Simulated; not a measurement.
LiBr: the effect of functional

LiBr:

```xyz
2
Lattice="0.0000 2.8046 2.8046 2.8046 0.0000 2.8046 2.8046 2.8046 0.0000" Properties=species:S:1:pos:R:3 pbc="T T T"
Br    2.8046    2.8046    2.8046
Li    0.0000    0.0000    0.0000
```

The cell isn't the ideal one: volume scaled by 1.06.

Alike in all runs:

```yaml
Program: an electronic-structure code
Task: single point
Potentials_or_basis: built-in PAW
k_mesh: 8 × 8 × 8
Occupations: fermi-dirac, width 0.05 eV
Spin: no spin polarisation
```

```csv
functional,cutoff,gap on the mesh (eV),pressure (GPa)
LDA,420 eV (not typed: the program's choice for these potentials),4.40,-3.8
PBEsol,420 eV (not typed: the program's choice for these potentials),4.53,-2.5
r2SCAN,500 eV (not typed: the program's choice for these potentials),?,?
```

**Question.** What does the run with functional r2SCAN give?

**Answer.** gap on the mesh 5.55 eV; pressure -1.7 GPa.

Caveats: the PAW data sets come from PBE, with cores solved anew for the run's functional, which leaves a small shift of forces and pressure.

Wall-clock times with 2 atoms in the input: PBEsol single point, 0.49 s; LDA single point, 0.93 s; r2SCAN single point, 1.7 s. They ran on 2 threads of Arm Neoverse V2. The times give a sense of scale, and aren't a controlled comparison. The hosts were shared with other jobs. The program was a development build.
